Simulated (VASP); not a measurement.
**Sn3Ge under changes of volume**

One of the cells (26.018 Å³/atom); the others are scaled copies at fixed shape and fractional positions:

```xyz
4
Lattice="0.0000 3.7334 3.7334 3.7334 0.0000 3.7334 3.7334 3.7334 0.0000" Properties=species:S:1:pos:R:3 pbc="T T T"
Sn    3.7334    3.7334    3.7334
Sn    5.6001    5.6001    5.6001
Sn    1.8667    1.8667    1.8667
Ge    0.0000    0.0000    0.0000
```

The cell comes from a database or a generator and needn't be the stable form of this composition.

| Property | Result |
| --- | --- |
| Program | VASP 6.6.1 |
| Functional | PBE |
| Potentials or basis | VASP PAW PBE potentials, release 64 (Sn_d, Ge_d) |
| Cutoff | 520 eV |
| k mesh | 6 × 6 × 6 |
| Occupations | fermi-dirac, width 0.05 eV |
| Spin | no spin polarisation |

```tsv
volume (Å³/atom)	energy over the lowest point (meV/atom)	pressure (GPa)
23.978	17.06	3.8
24.488	7.42	2.4
24.998	?	?
26.018	0.00	-0.7
26.528	3.23	-1.5
27.039	8.93	-2.3
```

What does the run at 24.998 Å³/atom give?

Energy over the lowest point 1.71 meV/atom; pressure 1.3 GPa.

Worked out: A Birch-Murnaghan fit of order 3 (a polynomial in V^(-2/3)) to the other rows has its minimum at 25.64 Å³/atom with B0 = V·E''(V) = 46 GPa and B' = 5.3. It gives 1.67 meV/atom at 24.998 Å³/atom, against the run's 1.71, and -dE/dV = 1.3 GPa, against 1.3.

Energies are extrapolated to zero smearing.

Time and hardware: 6 timed runs behind this (PBE equation of state; inputs of 4 atoms) needed 49 to 54 s of wall time each (median 50 s), on one MPI rank of Intel Xeon Platinum 8375C (Ice Lake). Launch command: `mpirun -np 1 vasp_std > vasp.out`. The hosts were shared, so the times are rough.
